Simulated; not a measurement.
# CdTe: from supercell energies to defect levels (Au on the Cd site)

The calculation used an electronic-structure code, DFT PBE, scalar-relativistic, plane waves, PAW. Settings: 420 eV cutoff, 2×2×2 k-mesh, Gaussian smearing of 0.01 eV, collinear spin in charge 0 alone.

Host crystal, relaxed:

```
Cd Te
1.0
     0.00000    3.30963    3.30963
     3.30963    0.00000    3.30963
     3.30963    3.30963    0.00000
Cd Te
1 1
Direct
  0.00000 0.00000 0.00000
  0.75000 0.75000 0.75000
```

The Au on the Cd site was set at (0.000, 0.000, 0.000) of the host cell, in a supercell of 54 sites (1958 Å³), relaxed at fixed cell in each charge q, from a start with the atoms near it displaced at random. The host's Kohn–Sham gap is 0.58 eV and its static dielectric constant 12.6 (mean). For each charge: the supercell's free energy over the neutral one with q electrons exchanged at the valence band top, F(q) − F(0) + qE_v; the image-charge term; and the term that aligns the potential far from the defect with the host's.

Spin-orbit coupling is left out, which matters for the bands and energies of heavy elements.

```json
{"q": "0", "F(q) − F(0) + qE_v (eV)": "0.000", "image charge (eV)": "0.000", "alignment (eV)": "0.000"}
{"q": "-1", "F(q) − F(0) + qE_v (eV)": "0.207", "image charge (eV)": "0.132", "alignment (eV)": "-0.016"}
```

**Question.** Add the terms and find the levels between neighbouring charges, ε(q/q′) = [A(q′) − A(q)]/(q − q′), with and without the two corrections.

**Answer.** A(q): 0.000 eV for 0, 0.323 eV for -1.
```
 level corrected (eV over E_v) uncorrected (eV)
(0/-1)                     0.32              0.21
```

As a check, a point charge in a simple cubic cell of this volume has q²αe²/(2εL) = 0.130 q² eV (e² = 14.40 eV Å, α = 2.837, L = 12.51 Å); the shape of the real cell can change it somewhat. The term grows as q², so it pushes donor levels down and acceptor levels up.

**Question.** Which of these charges is lowest with the Fermi level at the valence band top, at mid-gap and at the conduction band bottom?

**Answer.** The line A(q) + qE_F that lies lowest gives the charge: 0 at E_F = 0.00 eV, 0 at E_F = 0.29 eV, -1 at E_F = 0.58 eV. In charge 0 the cell has partly filled levels, from a carrier spread over the host's bands, a defect level that the small cell broadens into a band, or a degenerate defect level, so the levels beside it are doubtful. Charges beyond those computed could lie lower near the band edges.

**Question.** The neutral defect forms at 1.46 eV with atoms taken from and returned to the elements. What are the formation energies at those three Fermi levels, and what share of sites would hold the defect at 1200 K with E_F at mid-gap, if the host still stood at that temperature?

**Answer.** E_f = E_f(0) + A(q) + qE_F = 1.46, 1.46, 1.20 eV. In the dilute limit the share is exp(−E_f/k_BT) = exp(−1.456/0.1034) = 7.7×10⁻⁷, leaving out degeneracy and vibrational entropy. Both elements stand at their elemental potentials, a limit that the host or competing compounds often put out of reach. The small cell and the narrow Kohn–Sham gap leave errors of tenths of an eV or more, which change the share by orders of magnitude.

Cost: 3 runs of about 2.5 core-hours in all, on Intel Xeon 6975P-C (Granite Rapids) (shared hosts).